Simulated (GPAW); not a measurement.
Runs of GPAW 26.7.0 on ReB2. It takes space group P6_3/mmc (No. 194, hexagonal). Conventional cell: a = 2.900 Å, b = 2.900 Å, c = 7.478 Å, α = 90.00°, β = 90.00°, γ = 120.00°. Re (site symmetry -6m2) has 8 B at 2.23 to 2.26 Å as nearest neighbours. B (site symmetry 3m) is surrounded by 3 B at 1.82 Å. 

```csv
task,level,potentials or basis,spin,cell,band path,band points,spin axis theta (degrees),spin axis phi (degrees),soc after scf,pressure (GPa),largest force (eV/Å)
band structure,revPBE,"the program's PAW data sets (release 1.2.1) made for this functional, pw","SOC, no magnetisation",as given,"GMKGALHA,LM,KH",100,90,45,second variation,6.9,0.02
band structure,PBEsol,"PAW data sets generated in the run's folder for this functional, pw","SOC, no magnetisation",as given,"GMKGALHA,LM,KH",100,0,0,second variation,-3.7,(a)
relaxation of cell and atoms,revPBE+D4,"the program's PAW data sets (release 1.2.1) made for this functional, pw",off,relaxed,-,-,-,-,-,-0.1,-
band structure,LDA,"the program's PAW data sets (release 1.2.1) made for this functional, pw","SOC, no magnetisation",as given,"GMKGALHA,LM,KH",80,90,45,second variation,-10.5,(b)
```

Alike in all rows: k mesh 7 × 7 × 3; cutoff (eV) 800; smearing fermi-dirac 0.05 eV.

**Question.** Fill in the values left out.

**Answer.** (a) 0.07; (b) 0.05.

Caveats: spin-orbit coupling was added after a scalar SCF, so levels and gaps hold it while energy, forces, pressure and moments don't (some runs); the real-space grid changes only in steps as the cell moves (some runs); pairwise dispersion overbinds metals, which lowers pressure and volume (some runs).

Wall time of the runs with 6 atoms in the input: LDA band structure, 2.5 min; revPBE band structure, 3.1 min; PBEsol band structure, 3.1 min; revPBE+D4 cell relaxation, 5.2 min. They ran on one thread of Intel Xeon at 2.8 GHz (Skylake/Cascade Lake). The times give a sense of scale, and aren't a controlled comparison. The hosts were shared with other jobs, which can slow a run.
